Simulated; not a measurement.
ZrTiN2:

```xyz
4
Lattice="1.5739 0.9087 5.1182 -1.5739 0.9087 5.1182 0.0000 -1.8174 5.1182" Properties=species:S:1:pos:R:3 pbc="T T T"
Zr    0.0000    0.0000    7.6772
Ti    0.0000    0.0000    0.0000
N     0.0000    0.0000    3.9357
N     0.0000    0.0000   11.4187
```

The cell comes from a database or a generator and needn't be the stable form of this composition.

Base run:

| Item | Value |
| --- | --- |
| Program | unnamed code |
| Functional | PBEsol |
| Potentials or basis | all-electron LAPW, scalar-relativistic |
| Cutoff | 302 eV (chosen from the basis error) |
| Basis error allowed | 0.002 eV/atom |
| k mesh | 10 × 10 × 10 |
| Occupations | fermi-dirac, width 0.05 eV |
| Spin | no spin polarisation |
| Hubbard terms | Ti d U = 8 eV, Zr d U = 8 eV |

Its results: band gap on the k mesh 0.61 eV, indirect (least direct gap 1.01 eV); pressure 13.9 GPa; largest force 2.190 eV/Å.

Question: After a change of settings the same cell gave: band gap on the k mesh none (metal or under the smearing width); pressure -5.1 GPa; largest force 0.211 eV/Å. Which change was it?
A. hubbard terms from Ti d U = 8 eV, Zr d U = 8 eV to Ti d U = 6 eV, Zr d U = 6 eV
B. hubbard terms from Ti d U = 8 eV, Zr d U = 8 eV to Ti d U = 4 eV, Zr d U = 4 eV
C. hubbard terms from Ti d U = 8 eV, Zr d U = 8 eV to none

Answer: B.

Caveats: U is the effective U less J, on atomic orbitals that reach past the spheres; the density of states is complete only up to the lowest level of the last band computed; forces of over 1 eV/Å show positions far from the minimum, so gaps and moduli don't describe the material at rest (some runs); U without spin polarisation on a metal has little footing (some runs).

Cost: 5 timed runs behind this (inputs of 4 atoms) took 35 s to 4.6 min of wall time each (median 45 s), on 2 threads of Arm Neoverse V2. Launch command: `dft run input.yaml --threads 2 --pin off --max-ram 8192MiB --backend cpu --events-out ev --progress --plain --runs-dir out`. The hosts were shared, so the times are rough. The program was a development build.
